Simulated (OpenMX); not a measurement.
# SiO2 (R32) in OpenMX: a series of runs, part 2 of 2

OpenMX 3.8.5.

## 3. Single point, PBE

This run uses another cell than the first one, of 15.92 Å³/atom, 1.042 times its volume.

The input, SiO2.dat:

```
System.CurrrentDirectory             ./
System.Name                          SiO2
DATA.PATH                            ./DFT_DATA13
level.of.stdout                      1
level.of.fileout                     0
Species.Number                       2
<Definition.of.Atomic.Species
  Si  Si7.0-s2p2d1           Si_PBE13
  O   O6.0-s2p2d1            O_PBE13
Definition.of.Atomic.Species>

Atoms.Number                         9
Atoms.SpeciesAndCoordinates.Unit     FRAC
<Atoms.SpeciesAndCoordinates
    1  Si    0.2843290800    0.5000000000    0.7156709200   2.000  2.000
    2  Si    0.5000000000    0.7156709200    0.2843290800   2.000  2.000
    3  Si    0.7156709200    0.2843290800    0.5000000000   2.000  2.000
    4  O     0.3335183350    0.6664816650    0.0000000000   3.000  3.000
    5  O     0.6664816650    0.0000000000    0.3335183350   3.000  3.000
    6  O     0.0000000000    0.3335183350    0.6664816650   3.000  3.000
    7  O     0.6905117700    0.5000000000    0.3094882300   3.000  3.000
    8  O     0.5000000000    0.3094882300    0.6905117700   3.000  3.000
    9  O     0.3094882300    0.6905117700    0.5000000000   3.000  3.000
Atoms.SpeciesAndCoordinates>

Atoms.UnitVectors.Unit               Ang
<Atoms.UnitVectors
     3.9755720963    2.2952976200    2.6165425814
    -3.9755720963    2.2952976200    2.6165425814
     0.0000000000   -4.5905952400    2.6165425814
Atoms.UnitVectors>

scf.XcType                           GGA-PBE
scf.SpinPolarization                 off
scf.ElectronicTemperature            580.226
scf.energycutoff                     400.0
scf.maxIter                          100
scf.EigenvalueSolver                 band
scf.Kgrid                            5 5 5
scf.Mixing.Type                      rmm-diisk
scf.Init.Mixing.Weight               0.05
scf.Min.Mixing.Weight                0.001
scf.Max.Mixing.Weight                0.3
scf.Mixing.History                   25
scf.Mixing.StartPulay                8
scf.criterion                        1.0e-8
scf.stress.tensor                    on
MD.Type                              nomd
```

Potentials or basis: OpenMX 2013 PBE set, Si7.0-s2p2d1, O6.0-s2p2d1, grid cutoff 400 Ry.

Command:

```bash
> openmx SiO2.dat -nt 1 > SiO2.std
```

SiO2.out:

```text
Required cutoff energy (Ryd) for 3D-grids = 400.0000
      Used cutoff energy (Ryd) for 3D-grids = 409.3730, 409.3730, 409.3730
  Num. of grids of a-, b-, and c-axes = 63, 63, 63

  Num.Grid1.    63
  Num.Grid2.    63
  Num.Grid3.    63

  Cell_Volume =    966.750053084543 (Bohr^3)
  GridVol     =      0.003866273353 (Bohr^3)
  Cell vectors (bohr) of the grid cell (gtv)
    gtv_a =  0.119249871585,  0.068848945461,  0.078484897084
    gtv_b = -0.119249871585,  0.068848945461,  0.078484897084
    gtv_c =  0.000000000000, -0.137697890922,  0.078484897084
    |gtv_a| =  0.158494757750
    |gtv_b| =  0.158494757750
    |gtv_c| =  0.158494757751

***********************************************************

***********************************************************
                  SCF history at MD= 1
***********************************************************

   SCF=   1  NormRD=  1.000000000000  Uele= -29.269347280377
   SCF=   2  NormRD=  5.772868384834  Uele= -28.755315406673
   SCF=   3  NormRD=  5.754711710573  Uele= -28.742676742151
   SCF=   4  NormRD=  2.930170487767  Uele= -26.784309892332
   SCF=   5  NormRD=  1.408100783878  Uele= -25.680466060174
   SCF=   6  NormRD=  0.950484519841  Uele= -25.411325656701
   SCF=   7  NormRD=  0.683303393590  Uele= -25.371453955079
   SCF=   8  NormRD=  0.487344769942  Uele= -25.384606921352
   SCF=   9  NormRD=  0.033098341401  Uele= -25.474629250151
   SCF=  10  NormRD=  0.007046444206  Uele= -25.452343391064
   SCF=  11  NormRD=  0.000791138619  Uele= -25.449566587532
   SCF=  12  NormRD=  0.000537506916  Uele= -25.449832163624
   SCF=  13  NormRD=  0.000071749653  Uele= -25.449865837763
   SCF=  14  NormRD=  0.000010271531  Uele= -25.449849257834
   SCF=  15  NormRD=  0.000001774266  Uele= -25.449850897633
   SCF=  16  NormRD=  0.000000298963  Uele= -25.449849794556
   SCF=  17  NormRD=  0.000000028073  Uele= -25.449849783225
   SCF=  18  NormRD=  0.000000002481  Uele= -25.449849778602

[... 174 lines left out ...]
      6    O      3.265169802  3.265169802   6.530339604   0.000000000
      7    O      3.271249720  3.271249720   6.542499440   0.000000000
      8    O      3.271249726  3.271249726   6.542499451   0.000000000
      9    O      3.271249808  3.271249808   6.542499616   0.000000000

 Sum of MulP: up   =    24.00000 down          =    24.00000
              total=    48.00000 ideal(neutral)=    48.00000

  Decomposed Mulliken populations

    1   Si          Up spin      Down spin     Sum           Diff
            multiple
  s           0    0.287891180  0.287891180   0.575782361   0.000000000
   sum over m      0.287891180  0.287891180   0.575782361   0.000000000
  s           1    0.045656999  0.045656999   0.091313998   0.000000000
   sum over m      0.045656999  0.045656999   0.091313998   0.000000000
   sum over m+mul  0.333548179  0.333548179   0.667096358   0.000000000
  px          0    0.184842669  0.184842669   0.369685338   0.000000000
  py          0    0.186628352  0.186628352   0.373256705   0.000000000
  pz          0    0.196046464  0.196046464   0.392092929   0.000000000
   sum over m      0.567517486  0.567517486   1.135034971   0.000000000
  px          1    0.039852728  0.039852728   0.079705456   0.000000000
  py          1    0.038962259  0.038962259   0.077924517   0.000000000
  pz          1    0.034327448  0.034327448   0.068654897   0.000000000
   sum over m      0.113142435  0.113142435   0.226284869   0.000000000
   sum over m+mul  0.680659920  0.680659920   1.361319841   0.000000000
[... 186 lines left out ...]
   sum over m      2.422018100  2.422018100   4.844036200   0.000000000
  px          1    0.001468151  0.001468151   0.002936301   0.000000000
  py          1   -0.009035509 -0.009035509  -0.018071019   0.000000000
  pz          1    0.002947917  0.002947917   0.005895833   0.000000000
   sum over m     -0.004619442 -0.004619442  -0.009238884   0.000000000
   sum over m+mul  2.417398658  2.417398658   4.834797316   0.000000000
  d3z^2-r^2   0    0.000961006  0.000961006   0.001922012   0.000000000
  dx^2-y^2    0    0.001696325  0.001696325   0.003392651   0.000000000
  dxy         0    0.002699805  0.002699805   0.005399610   0.000000000
  dxz         0    0.001137926  0.001137926   0.002275851   0.000000000
  dyz         0   -0.000259262 -0.000259262  -0.000518524   0.000000000
   sum over m      0.006235800  0.006235800   0.012471600   0.000000000
   sum over m+mul  0.006235800  0.006235800   0.012471600   0.000000000

***********************************************************
       xyz-coordinates (Ang) and forces (Hartree/Bohr)
***********************************************************

<coordinates.forces
  9
    1    Si    -0.85742  -1.48509   3.92481   0.005073136340  0.008342925856  0.000005669773
    2    Si    -0.85742   1.48509   3.92481   0.005073121713 -0.008342935082 -0.000005691100
    3    Si     1.71483   0.00000   3.92481  -0.008443999804 -0.000000017295  0.000000021328
    4     O    -1.32372   2.29530   2.61654  -0.016615142951 -0.000000002238  0.000000001301
    5     O     2.64965  -0.00127   2.61654   0.007153353917  0.014279244751 -0.000776852785
    6     O    -1.32593  -2.29402   2.61654   0.007153332635 -0.014279212341  0.000776851480
    7     O     0.75739   1.31184   3.92481   0.010196354951  0.017186397504 -0.000000102708
    8     O     0.75739  -1.31184   3.92481   0.010196350575 -0.017186397401  0.000000100300
    9     O    -1.51479   0.00000   3.92481  -0.019786509351 -0.000000003741  0.000000002411
coordinates.forces>

***********************************************************
       Fractional coordinates of the final structure
***********************************************************

     1     Si     0.28432908000000   0.50000000000000   0.71567092000000
     2     Si     0.50000000000000   0.71567092000000   0.28432908000000
     3     Si     0.71567092000000   0.28432908000000   0.50000000000000
     4      O     0.33351833500000   0.66648166500000   0.00000000000000
     5      O     0.66648166500000   0.00000000000000   0.33351833500000
     6      O     0.00000000000000   0.33351833500000   0.66648166500000
     7      O     0.69051177000000   0.50000000000000   0.30948823000000
     8      O     0.50000000000000   0.30948823000000   0.69051177000000
     9      O     0.30948823000000   0.69051177000000   0.50000000000000
```

SiO2.std:

```text
*******************************************************
 Welcome to OpenMX   Ver. 3.8.5
 Copyright (C), 2002-2014, T. Ozaki
 OpenMX comes with ABSOLUTELY NO WARRANTY.
 This is free software, and you are welcome to
 redistribute it under the constitution of the GNU-GPL.
*******************************************************
[... 265 lines left out ...]
  Uzs   =       0.000000000000
  Uzo   =       0.000000000000
  Uef   =       0.000000000000
  UvdW  =       0.000000000000
  Utot  =    -110.457433481773

*******************************************************
             MD or geometry opt. at MD = 1
*******************************************************

outputting data on grids to files...

The calculation was normally finished.
```

Results:

* Free energy: -3005.6999 eV
* Pressure: 7.5 GPa
* Largest force: 1.028 eV/Å
* Band gap on the k mesh: 6.34 eV, indirect (least direct gap 6.38 eV)
* Mulliken charges: Si +1.07; O -0.53, -0.54 e

Forces on the atoms (eV/Å):
```
Si   0.261  0.429  0.000
Si   0.261 -0.429  0.000
Si  -0.434  0.000  0.000
O   -0.854  0.000  0.000
O    0.368  0.734 -0.040
O    0.368 -0.734  0.040
O    0.524  0.884  0.000
O    0.524 -0.884  0.000
O   -1.017  0.000  0.000
```

Caveat: Mulliken charges move with the basis; an odd mesh through Γ misses points on the zone boundary, where band edges often lie; the basis of atomic orbitals isn't converged, which shifts pressures, moduli and gaps; forces of over 1 eV/Å show positions far from the minimum, so gaps and moduli don't describe the material at rest. As with any semilocal functional, this PBE gap is likely too small.

## 4. Single point, PBE

This run uses another cell than the first one, of 16.55 Å³/atom, 1.083 times its volume.

Edit SiO2.dat of step 3 so:

```diff
@@ -27,5 +27,5 @@
 <Atoms.UnitVectors
-     3.9755720963    2.2952976200    2.6165425814
-    -3.9755720963    2.2952976200    2.6165425814
-     0.0000000000   -4.5905952400    2.6165425814
+     4.0278882549    2.3255023683    2.6509747218
+    -4.0278882549    2.3255023683    2.6509747218
+     0.0000000000   -4.6510047365    2.6509747218
 Atoms.UnitVectors>
```

Command:

```bash
> openmx SiO2.dat -nt 1 > SiO2.std
```

The run converged. Its results:

```yaml
Free_energy: -3005.8564 eV
Pressure: 1.4 GPa
Largest_force: 0.591 eV/Å
Band_gap_on_the_k_mesh: 6.03 eV, indirect (least direct gap 6.06 eV)
Mulliken_charges: Si +1.08; O -0.53, -0.54 e
```

Forces in eV/Å, atoms in the order of the input:
```
Si   0.305  0.506  0.000
Si   0.305 -0.506  0.000
Si  -0.524  0.000  0.000
O   -0.438  0.000  0.000
O    0.162  0.374 -0.039
O    0.162 -0.374  0.039
O    0.253  0.415  0.000
O    0.253 -0.415  0.000
O   -0.477  0.000  0.000
```

Levels at points of the mesh, in eV from the valence-band top:
```csv
k point,band 20,band 21,band 22,band 23,band 24,band 25,band 26,band 27,band 28,band 29
"(0.00, 0.00, 0.00)",-0.85,-0.85,-0.36,-0.36,-0.03,6.03,9.02,9.02,9.64,10.05
```

Caveat: Mulliken charges move with the basis; an odd mesh through Γ misses points on the zone boundary, where band edges often lie; the basis of atomic orbitals isn't converged, which shifts pressures, moduli and gaps.

## 5. Single point, PBE

This run uses another cell than the first one, of 17.19 Å³/atom, 1.125 times its volume.

Edit SiO2.dat of step 4 so:

```diff
@@ -27,5 +27,5 @@
 <Atoms.UnitVectors
-     4.0278882549    2.3255023683    2.6509747218
-    -4.0278882549    2.3255023683    2.6509747218
-     0.0000000000   -4.6510047365    2.6509747218
+     4.0788795954    2.3549422324    2.6845349266
+    -4.0788795954    2.3549422324    2.6845349266
+     0.0000000000   -4.7098844648    2.6845349266
 Atoms.UnitVectors>
```

Command:

```bash
> openmx SiO2.dat -nt 1 > SiO2.std
```

It converged, with:

| Property | Result |
| --- | --- |
| Free energy | -3005.8152 eV |
| Pressure | -3.6 GPa |
| Largest force | 0.677 eV/Å |
| Band gap on the k mesh | 5.68 eV, indirect (least direct gap 5.71 eV) |
| Mulliken charges | Si +1.08; O -0.53, -0.54 e |

Forces on the atoms (eV/Å):
```
Si   0.348  0.580  0.000
Si   0.348 -0.580  0.000
Si  -0.611  0.000  0.000
O   -0.077  0.000  0.000
O   -0.017  0.062 -0.037
O   -0.017 -0.062  0.037
O    0.022  0.016  0.000
O    0.022 -0.016  0.000
O   -0.017  0.000  0.000
```

Levels at points of the mesh, in eV from the valence-band top:
| k point | band 20 | band 21 | band 22 | band 23 | band 24 | band 25 | band 26 | band 27 | band 28 | band 29 |
| --- | --- | --- | --- | --- | --- | --- | --- | --- | --- | --- |
| (0.00, 0.00, 0.00) | -0.82 | -0.82 | -0.34 | -0.34 | -0.03 | 5.68 | 8.62 | 8.62 | 9.37 | 9.87 |

Caveat: Mulliken charges move with the basis; an odd mesh through Γ misses points on the zone boundary, where band edges often lie; the basis of atomic orbitals isn't converged, which shifts pressures, moduli and gaps.

## 6. Overview

```csv
cell,gap on the mesh (eV),pressure (GPa),largest force (eV/Å)
"R32, 15.28 Å³/atom",6.62,15.0,1.66
"R32, 15.92 Å³/atom",6.34,7.5,1.03
"R32, 16.55 Å³/atom",6.03,1.4,0.59
"R32, 17.19 Å³/atom",5.68,-3.6,0.68
```

Alike in all rows: task single point; level PBE; potentials or basis OpenMX 2013 PBE set, Si7.0-s2p2d1, O6.0-s2p2d1, grid cutoff 400 Ry; no spin polarisation; k mesh 5 × 5 × 5; smearing fermi-dirac 0.05 eV.

Caveats: an odd mesh through Γ misses points on the zone boundary, where band edges often lie; the basis of atomic orbitals isn't converged, which shifts pressures, moduli and gaps; forces of over 1 eV/Å show positions far from the minimum, so gaps and moduli don't describe the material at rest (some runs).

Total energies depend on the potentials used, so only differences within one code and one set of settings carry meaning.
